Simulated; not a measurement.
# TiS2 (P-3m1): a series of runs

Aim: see how the results for TiS2 move with the level of theory and the settings. Levels: PBE, LDA, PBEsol. Tasks: band structure.

Everything below comes from runs of the program. Logs are shortened: lines on timing, memory, paths and dates and some standing lists are left out, and cuts for length are marked.

## 1. The structure

It takes space group P-3m1 (No. 164, trigonal). The conventional cell has a = 3.412 Å, b = 3.412 Å, c = 5.695 Å, α = 90.00°, β = 90.00°, γ = 120.00°. Ti (site symmetry -3m) is surrounded by 6 S at 2.43 Å. S (site symmetry 3m) has 3 Ti at 2.43 Å as nearest neighbours.

## 2. Band structure, PBE

The input, input.yaml:

```yaml
crystal:
  lattice:
    - [3.412, 0.0, 0.0]
    - [-1.706, 2.9548786777, 0.0]
    - [0.0, 0.0, 5.695]
  atoms:
    - { symbol: Ti, position: [0.0, 0.0, 0.0] }
    - { symbol: S, position: [0.6666666667, 0.3333333333, 0.75] }
    - { symbol: S, position: [0.3333333333, 0.6666666667, 0.25] }
hamiltonian:
  xc: pbe
  pseudopotentials: { kind: paw }
kpoints:
  mp_grid: { grid: [9, 9, 5] }
  band_path:
    path:
      - [[0.0, 0.0, 0.0], [0.5, 0.0, 0.0], [0.3333333333, 0.3333333333, 0.0], [0.0, 0.0, 0.0], [0.0, 0.0, 0.5], [0.5, 0.0, 0.5], [0.3333333333, 0.3333333333, 0.5], [0.0, 0.0, 0.5]]
      - [[0.5, 0.0, 0.5], [0.5, 0.0, 0.0]]
      - [[0.3333333333, 0.3333333333, 0.0], [0.3333333333, 0.3333333333, 0.5]]
    npoints: 14
scf:
  occupations: { method: fermi_dirac, width: 0.05 }
  n_extra_bands: 7
output:
  forces: true
  stress: true
  eigenvalues: true
  fatbands: false
```

Potentials or basis: built-in PAW.

On the command line:

```bash
$ dft run input.yaml --threads 2 --pin off --max-ram 5632MiB --backend cpu --events-out ev --progress --plain --runs-dir out
```

The log of the run:

```text
Warning: RAYON_NUM_THREADS=2 ignored (pool sized by the plan → 2); use --threads N
scf.n_extra_bands = 7 over 12 filled bands (N_el = 24.0): the run solves 19 bands
Engine: dft, x86_64-unknown-linux-gnu
Pseudopotentials: kind: paw
Pseudopotential: Ti, paw, valence charge 12, recommended cutoff 420 eV (normal), Ti.paw
Pseudopotential: S, paw, valence charge 6, recommended cutoff 420 eV (normal), S.paw
Functional definition: PBE
  parameter kappa = 0.804
  parameter beta = 0.06672455060314922
  exchange = pbe_x(kappa = kappa, mu = beta*pi^2/3)
  correlation = pbe_c(beta = beta)
Crystal: 3 atoms, lattice volume = 57.417 Å³
Basis set: ecut = 420 eV, 1123 PW (Γ), exchange–correlation on 48×48×80 points (8 copies of the dense FFT grid, shifted against one another)
Bands: 19, of which v1, the nominal top of the filled ones, is band 12 counted from 1 (11 counted from 0)
Symmetry: 12 space group operations
Space group: P-3m1 (ITA 164), of the structure as read, at distance tolerance 3.9e-5 Å
k-points: 50 of 405
Non-local potential: Ti, projectors of the file, l = 0: 3, l = 1: 2, l = 2: 3, l = 3: 1
Non-local potential: S, projectors of the file, l = 0: 2, l = 1: 2, l = 2: 2
PAW form: soft (Blöchl's): semilocal exchange-correlation on the pseudo side does not see the compensation charge
PAW one-centre angular grid: Ti, 590 points (default); XC on 64 Gauss nodes
PAW one-centre angular grid: S, 110 points (default); XC on 64 Gauss nodes
Initial density: superposition of atomic densities (neutral atoms: chi_scale 0, normalization atom), corrected by the library's trained network
Initial wavefunctions: pseudopotential atomic-orbital guess
Functional: x = pbe(κ = 0.804, μ = 0.2195149727645171), c = pbe(β = 0.06672455060314922)
SCF iter   1: F=—  HF=-4307.666185 eV  |F-HF|=—  |Δ(HF+E_count)|=         —  Δρ=3.50e-3  dr2=1.27e-2  ethr=1.77e-3  ⟨swp⟩=5.1  Hψ=5034  notcnv=0
preconditioner: auto → Kerker (q_TF=auto, 2.359 Å⁻¹)  [metal: Δε(μ)=0.046 eV  Ē_g=8.928 eV  σ=0.050 eV  W_gap=0.22  n_scr=10 (ndim 8)  ℏωp=19.6 eV  f_vac=0.009  D(μ)=0.54/eV (n_scr^D=2)]
SCF iter   2: F=—  HF=-4307.665043 eV  |F-HF|=—  |Δ(HF+E_count)|=   1.14e-3  Δρ=1.93e-3  dr2=3.99e-3  ethr=5.27e-5  ⟨swp⟩=1.0  Hψ=1350  notcnv=0  defer=5
SCF iter   3: F=—  HF=-4307.664882 eV  |F-HF|=—  |Δ(HF+E_count)|=   1.61e-4  Δρ=2.12e-4  dr2=9.32e-5  ethr=1.66e-5  ⟨swp⟩=1.0  Hψ=870  notcnv=0  defer=5
SCF iter   4: F=—  HF=-4307.664901 eV  |F-HF|=—  |Δ(HF+E_count)|=   1.86e-5  Δρ=6.06e-5  dr2=5.00e-6  ethr=3.88e-7  ⟨swp⟩=2.6  Hψ=1179  notcnv=0  defer=5
SCF iter   5: F=—  HF=-4307.664901 eV  |F-HF|=—  |Δ(HF+E_count)|=   4.92e-7  Δρ=2.45e-5  dr2=8.59e-7  ethr=2.08e-8  ⟨swp⟩=2.6  Hψ=1237  notcnv=0  defer=5
SCF iter   6: F=-4307.664902 eV  HF=-4307.664902 eV  |F-HF|=1.86e-8  |Δ(HF+E_count)|=   1.98e-7  Δρ=8.08e-6  dr2=5.55e-8  ethr=4.17e-10  ⟨swp⟩=6.7  Hψ=4545  notcnv=0
SCF 1 converged in 6 iterations: F = -4307.664902 eV  dr2 = 5.55e-8
NSCF: frozen V_eff on 129 k-points
SCF converged after 6 iterations
Free energy (F): -4307.664902 eV
Harris-Foulkes:  -4307.664902 eV  (|F-HF|=1.86e-8)
Internal energy: -4307.659814 eV  (E = F + TS)
E sigma→0 (E₀):  -4307.662358 eV
Entropy (-TS):   -0.005087 eV (-1.696 meV/atom)
Fermi energy:    7.804286 eV
--- Per-component energies (eV) ---
  E_band       = -214.785196
  E_kinetic    = 485.006678
  E_local      = -1567.968006  (includes V_loc(G=0)·N_el)
  E_nonlocal   = 62.737866
  E_hartree    = 640.817821
  E_xc         = -292.375339
  E_vxc        = -297.714801  (∫ρ·V_xc dr)
  E_paw        = -2246.777502  (= ΣΔE_a)
  E_vpaw       = -178.486467  (= ΣTr[D̂ρ^β])
  E_aug_tail   = 0.000133  (compensation charges beyond the density's cutoff)
  E_ewald      = -1389.101467
  E_smearing   = -0.005087  (= −TS)
  E_closure    = 0.000000  (closes the sum)
  Σ components = -4307.664902   (vs F -4307.664902, Δ=0.00e0)
--- Forces (eV/Å), atoms counted from 1 ---
  atom   1  Ti    -0.00000000     0.00000000     0.00000000
  atom   2  S      0.00000000    -0.00000000     0.13313230
  atom   3  S      0.00000000     0.00000000    -0.13313230
  max |Σ_I F_I| component: 6.57e-31 eV/Å
--- Stress (GPa, compression-positive) ---
        0.050112       0.000000       0.000000
        0.000000       0.050112      -0.000000
        0.000000      -0.000000       1.065201
  P = ⅓ Tr σ = 0.3885 GPa (3.885 kbar)
--- Band table (eV; the first three rows and the last of 50) ---
  k-point 0: bands = ["-49.8318", "-26.0600", "-26.0167", "-26.0167", "-5.9537", "-4.2710", "2.4711", "5.0299", "5.0299", "7.7735", "7.8691", "7.8691", "8.2936", "8.2936", "8.7093", "11.2388", "11.2388", "13.8530", "14.6614"]
  k-point 1: bands = ["-49.8318", "-26.0600", "-26.0167", "-26.0167", "-5.8571", "-4.4448", "2.8449", "5.0451", "5.0451", "6.9428", "7.8060", "7.8060", "8.2881", "8.2881", "9.0519", "11.3414", "11.3414", "13.9804", "15.1675"]
  k-point 2: bands = ["-49.8318", "-26.0601", "-26.0167", "-26.0167", "-5.6352", "-4.7835", "3.7244", "5.0703", "5.0703", "5.6777", "7.7091", "7.7091", "8.2777", "8.2777", "9.2722", "11.5084", "11.5084", "14.2785", "15.9403"]
  k-point 49: bands = ["-49.8184", "-26.1051", "-26.1051", "-26.0314", "-4.0714", "-4.0714", "3.4457", "3.4457", "3.9125", "4.8694", "5.5664", "5.5664", "8.9717", "9.2913", "9.2913", "11.3611", "11.3611", "15.6860", "15.6860"]
```

Run time: 2.5 s. Hardware: 2 threads of Intel Xeon Platinum 8259CL at 2.50GHz (Skylake/Cascade Lake), shared host; peak memory 0.41 GiB.

What came out:

```yaml
Free_energy: -4307.6649 eV
Pressure: 0.4 GPa
Largest_force: 0.133 eV/Å
Band_gap_on_the_k_mesh: none (metal or under the smearing width)
```

Forces on the atoms (eV/Å):
```
Ti   0.000  0.000  0.000
S    0.000  0.000  0.133
S    0.000  0.000 -0.133
```

Stress tensor (GPa, compression positive):
```
0.05 0.00 0.00
0.00 0.05 0.00
0.00 0.00 1.07
```

Levels at the corners of the path, in eV from the Fermi level:
```
point  band 8  band 9  band 10  band 11  band 12  band 13  band 14  band 15  band 16  band 17
    Γ   -2.77   -2.77    -0.03     0.06     0.06     0.49     0.49     0.91     3.43     3.43
    M   -3.71   -2.90    -2.65    -2.63    -1.59     0.21     1.52     1.92     3.67     3.81
    K   -4.09   -4.09    -2.64    -2.64    -2.34     1.15     1.78     1.78     2.95     2.95
    Γ   -2.77   -2.77    -0.03     0.06     0.06     0.49     0.49     0.91     3.43     3.43
    A   -2.73   -2.73    -2.44    -0.11    -0.11     0.47     0.47     1.49     3.73     3.73
    L   -4.47   -2.81    -2.80    -1.26    -1.26    -0.05     1.51     1.89     3.34     4.23
    H   -4.38   -3.82    -3.03    -2.20    -2.20     1.17     1.46     1.46     3.63     3.63
    A   -2.73   -2.73    -2.44    -0.11    -0.11     0.47     0.47     1.49     3.73     3.73
    L   -4.47   -2.81    -2.80    -1.26    -1.26    -0.05     1.51     1.89     3.34     4.23
    M   -3.71   -2.90    -2.65    -2.63    -1.59     0.21     1.52     1.92     3.67     3.81
    K   -4.09   -4.09    -2.64    -2.64    -2.34     1.15     1.78     1.78     2.95     2.95
    H   -4.38   -3.82    -3.03    -2.20    -2.20     1.17     1.46     1.46     3.63     3.63
```

## 3. Band structure, LDA

input.yaml: that of step 2 with these lines changed.

```diff
@@ -10,3 +10,3 @@
 hamiltonian:
-  xc: pbe
+  xc: lda
   pseudopotentials: { kind: paw }
@@ -28 +28,5 @@
   fatbands: false
+  write_density: true
+  write_potential: true
+  elf: true
+  volumetric_format: npy
```

Potentials or basis: built-in PAW.

On the command line:

```bash
$ dft run input.yaml --threads 2 --pin off --max-ram 5632MiB --backend cpu --events-out ev --progress --plain --runs-dir out
```

Run time: 2.6 s. Hardware: 2 threads of Intel Xeon Platinum 8259CL at 2.50GHz (Skylake/Cascade Lake), shared host; peak memory 0.42 GiB.

The run converged. Its results:

| Item | Value |
| --- | --- |
| Free energy | -4193.4064 eV |
| Pressure | -6.3 GPa |
| Largest force | 0.430 eV/Å |
| Band gap on the k mesh | none (metal or under the smearing width) |

Forces on the atoms (eV/Å):
```
Ti   0.000  0.000  0.000
S    0.000  0.000  0.430
S    0.000  0.000 -0.430
```

Stress tensor (GPa, compression positive):
```
-6.80  0.00  0.00
 0.00 -6.80  0.00
 0.00  0.00 -5.31
```

Levels at the corners of the path, in eV from the Fermi level:
| point | band 10 | band 11 | band 12 | band 13 | band 14 | band 15 |
| --- | --- | --- | --- | --- | --- | --- |
| Γ | 0.02 | 0.12 | 0.12 | 0.46 | 0.46 | 0.85 |
| M | -2.64 | -2.60 | -1.55 | 0.18 | 1.49 | 1.89 |
| K | -2.61 | -2.61 | -2.31 | 1.11 | 1.76 | 1.76 |
| Γ | 0.02 | 0.12 | 0.12 | 0.46 | 0.46 | 0.85 |
| A | -2.48 | -0.06 | -0.06 | 0.44 | 0.44 | 1.47 |
| L | -2.78 | -1.21 | -1.21 | -0.10 | 1.48 | 1.86 |
| H | -3.03 | -2.16 | -2.16 | 1.13 | 1.42 | 1.42 |
| A | -2.48 | -0.06 | -0.06 | 0.44 | 0.44 | 1.47 |
| L | -2.78 | -1.21 | -1.21 | -0.10 | 1.48 | 1.86 |
| M | -2.64 | -2.60 | -1.55 | 0.18 | 1.49 | 1.89 |
| K | -2.61 | -2.61 | -2.31 | 1.11 | 1.76 | 1.76 |
| H | -3.03 | -2.16 | -2.16 | 1.13 | 1.42 | 1.42 |

Caveat: the PAW data sets come from PBE, with cores solved anew for the run's functional, which leaves a small shift of forces and pressure.

## 4. Band structure, PBEsol

input.yaml: that of step 3 with these lines changed.

```diff
@@ -10,3 +10,3 @@
 hamiltonian:
-  xc: lda
+  xc: pbesol
   pseudopotentials: { kind: paw }
@@ -28,5 +28 @@
   fatbands: false
-  write_density: true
-  write_potential: true
-  elf: true
-  volumetric_format: npy
```

On the command line:

```bash
$ dft run input.yaml --threads 2 --pin off --max-ram 5632MiB --backend cpu --events-out ev --progress --plain --runs-dir out
```

Run time: 2.7 s. Hardware: 2 threads of Intel Xeon Platinum 8259CL at 2.50GHz (Skylake/Cascade Lake), shared host; peak memory 0.41 GiB.

It converged, with:

| Item | Value |
| --- | --- |
| Free energy | -4247.7208 eV |
| Pressure | -3.6 GPa |
| Largest force | 0.273 eV/Å |
| Band gap on the k mesh | none (metal or under the smearing width) |

Forces in eV/Å, atoms in the order of the input:
```
Ti   0.000  0.000  0.000
S    0.000  0.000  0.273
S    0.000  0.000 -0.273
```

Stress tensor (GPa, compression positive):
```
-4.10  0.00  0.00
 0.00 -4.10  0.00
 0.00  0.00 -2.51
```

Levels at the corners of the path, in eV from the Fermi level:
| point | band 9 | band 10 | band 11 | band 12 | band 13 | band 14 | band 15 | band 16 |
| --- | --- | --- | --- | --- | --- | --- | --- | --- |
| Γ | -2.76 | 0.00 | 0.09 | 0.09 | 0.48 | 0.48 | 0.88 | 3.47 |
| M | -2.91 | -2.66 | -2.61 | -1.58 | 0.20 | 1.52 | 1.92 | 3.68 |
| K | -4.12 | -2.64 | -2.64 | -2.34 | 1.14 | 1.79 | 1.79 | 2.97 |
| Γ | -2.76 | 0.00 | 0.09 | 0.09 | 0.48 | 0.48 | 0.88 | 3.47 |
| A | -2.71 | -2.48 | -0.08 | -0.08 | 0.46 | 0.46 | 1.49 | 3.78 |
| L | -2.80 | -2.80 | -1.24 | -1.24 | -0.08 | 1.52 | 1.89 | 3.38 |
| H | -3.84 | -3.05 | -2.18 | -2.18 | 1.16 | 1.46 | 1.46 | 3.67 |
| A | -2.71 | -2.48 | -0.08 | -0.08 | 0.46 | 0.46 | 1.49 | 3.78 |
| L | -2.80 | -2.80 | -1.24 | -1.24 | -0.08 | 1.52 | 1.89 | 3.38 |
| M | -2.91 | -2.66 | -2.61 | -1.58 | 0.20 | 1.52 | 1.92 | 3.68 |
| K | -4.12 | -2.64 | -2.64 | -2.34 | 1.14 | 1.79 | 1.79 | 2.97 |
| H | -3.84 | -3.05 | -2.18 | -2.18 | 1.16 | 1.46 | 1.46 | 3.67 |

Caveat: the PAW data sets come from PBE, with cores solved anew for the run's functional, which leaves a small shift of forces and pressure.

## 5. Summary

| level | gap on the mesh (eV) | pressure (GPa) | largest force (eV/Å) |
| --- | --- | --- | --- |
| PBE | none | 0.4 | 0.13 |
| LDA | none | -6.3 | 0.43 |
| PBEsol | none | -3.6 | 0.27 |

Alike in all rows: task band structure; potentials or basis built-in PAW; no spin polarisation; cell as given; k mesh 9 × 9 × 5; cutoff (eV) 420; smearing fermi-dirac 0.05 eV.

Every run on the cell as given and a fine mesh finds a metal. The pressure there spans -6.3 GPa (LDA) to 0.4 GPa (PBE); a positive pressure means that this level wants a larger cell, a negative one a smaller.

Caveats: the PAW data sets come from PBE, with cores solved anew for the run's functional, which leaves a small shift of forces and pressure (some runs).

Absolute energies hang on the potentials; compare differences alone.
